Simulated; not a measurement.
TiB2: the effect of functional

The system is TiB2.

```
CELL_PARAMETERS angstrom
2.98826 0.00000 0.00000
-1.49413 2.58791 0.00000
0.00000 0.00000 3.18477
ATOMIC_POSITIONS crystal
Ti 0.00000 0.00000 0.00000
B 0.66667 0.33333 0.50000
B 0.33333 0.66667 0.50000
```

The cell isn't the ideal one: volume scaled by 0.96.

Alike in all runs:

| Property | Result |
| --- | --- |
| Program | unnamed code |
| Task | single point |
| Potentials or basis | all-electron LAPW, scalar-relativistic |
| Basis error allowed | 0.002 eV/atom |
| k mesh | 10 × 10 × 8 |
| Occupations | fermi-dirac, width 0.05 eV |
| Spin | no spin polarisation |

| functional | cutoff | pressure (GPa) |
| --- | --- | --- |
| LDA | 293 eV (chosen from the basis error) | -0.7 |
| PBEsol | 290 eV (chosen from the basis error) | 5.8 |
| r2SCAN | 289 eV (chosen from the basis error) | ? |

Question: What does the run with functional r2SCAN give?

Answer: Pressure 10.2 GPa.

Wall-clock times with 3 atoms in the input: LDA single point, 3.3 s; PBEsol single point, 3.9 s; r2SCAN single point, 4.5 s. They ran on 2 threads of Intel Xeon Platinum 8375C (Ice Lake). Each time covers all that its run computed. The hosts were shared with other jobs. The program was a development build.
